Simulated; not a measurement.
## Kick test of a cell of TaTi

It was relaxed at this level from a Materials Project cell.

Theory: DFT PBE, scalar-relativistic, plane waves, PAW. Cutoff 420 eV; k points 20×20×12 on the computed 2-atom cell (Γ-centred); Gaussian smearing, width 0.10 eV; no spin polarisation.

The cell below (2 atoms, space group Cmmm (No. 65)) is relaxed within its symmetry.

```cif
data_structure
_symmetry_space_group_name_H-M 'P 1'
_symmetry_Int_Tables_number 1
_cell_length_a 2.8393
_cell_length_b 2.8393
_cell_length_c 4.6601
_cell_angle_alpha 90.000
_cell_angle_beta 90.000
_cell_angle_gamma 109.590
_cell_volume 35.39
loop_
_atom_site_label
_atom_site_type_symbol
_atom_site_fract_x
_atom_site_fract_y
_atom_site_fract_z
_atom_site_occupancy
Ti1 Ti 0.50000 0.50000 0.50000 1
Ta1 Ta 0.00000 0.00000 0.00000 1
```

For the test a repeat of it with 4 atoms (edges 2.84, 4.66, 5.43 Å) was strained at random (σ = 1.5 % a component), the atoms were moved at random (σ = 0.15 Å), and all was relaxed again on a coarse 8×6×4 mesh (in the run’s order of axes) with 0.20 eV smearing, with no symmetry imposed.

Spin–orbit coupling, which can matter for Ta, is left out.

Problem. What happens?

Solution. It returns, within 1 meV/atom of the unmoved cell on that mesh and with the same symmetry when read at 0.1 Å (Pm at 0.01 Å, so small strains and shifts remain). No instability shows in this cell; modes of other wave vectors, which need another repeat, aren't tested.

Wall times, where recorded: PBE single point (4 atoms), 3.6 s; PBE cell relaxation (2 runs, 2 to 4 atoms), 84 to 99 s each. They ran on one thread of Intel Xeon 6975P-C (Granite Rapids). Launch command: `dft run input.yaml --threads 1 --pin off --max-ram 2560MiB --backend cpu --events-out ev --progress --plain --runs-dir out`. The times give a sense of scale, and aren't a controlled comparison. The hosts were shared, and the program was a development build.
